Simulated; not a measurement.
# Calculated ³⁹K NMR of the central transition for KAlB4H16

Cell: a Materials Project structure (computed, not necessarily an observed phase).

Space group Fddd:1 (No. 70); a = 9.9288, b = 13.4909, c = 14.8214 Å.

```
site  Wyckoff  site symmetry       x       y       z
   K       8a            222  0.0000  0.0000  0.0000
  Al       8b            222  0.7500  0.7500  0.7500
   B      32h              1  0.6466  0.5680  0.4027
 H13      32h              1  0.5630  0.6158  0.4480
 H21      32h              1  0.6191  0.5847  0.3248
 H29      32h              1  0.6342  0.4771  0.4134
 H37      32h              1  0.7560  0.5923  0.4315
```

One atom of each set is listed; the run and its k-mesh use a cell of 44 atoms with edges of 10.02, 8.92, 8.38 Å.

Computed with an electronic-structure code: DFT, r2SCAN, plane waves and PAW, scalar-relativistic, 500 eV cutoff, Γ-centred 4×4×4 k-points, Fermi–Dirac smearing 0.02 eV.

³⁹K has I = 3/2 and Q = 60.30 mb (Pyykkö 2018); at 16.4 T its Larmor frequency is ν₀ = 32.6 MHz. Only the quadrupole interaction is simulated: positions count from each site's isotropic chemical shift, and J coupling is left out, as are shift anisotropy and dipolar coupling, which fast spinning averages.

Task: Simulate the second-order pattern (fast magic-angle spinning, Gaussian broadening 0.06 kHz) of site K (8 H at 2.81–2.91 Å).

Result: The calculation gives C_Q = 1.05 MHz and η = 0.87, so ν_Q = 0.527 MHz and the centre of gravity lies at -32.6 ppm (-1.07 kHz).

(offset (kHz), height): (-2.534, 0), (-2.465, 0), (-2.396, 4), (-2.328, 8), (-2.259, 13), (-2.190, 17), (-2.121, 18), (-2.052, 19), (-1.983, 19), (-1.915, 20), (-1.846, 21), (-1.777, 22), (-1.708, 23), (-1.639, 25), (-1.570, 26), (-1.502, 28), (-1.433, 30), (-1.364, 41), (-1.295, 75), (-1.226, 100), (-1.157, 91), (-1.089, 93), (-1.020, 82), (-0.951, 64), (-0.882, 55), (-0.813, 49), (-0.745, 45), (-0.676, 42), (-0.607, 39), (-0.538, 37), (-0.469, 35), (-0.400, 33), (-0.332, 31), (-0.263, 30), (-0.194, 29), (-0.125, 28), (-0.056, 25), (0.013, 8), (0.081, 0), (0.150, 0)

Cost: the run behind this (44 atoms in its input) took 2.4 min on one thread of Arm Neoverse V2. The command was `dft run input.yaml --threads 1 --pin off --max-ram 2560MiB --backend cpu --events-out ev --progress --plain --runs-dir out`. The host was shared, and the program was a development build.
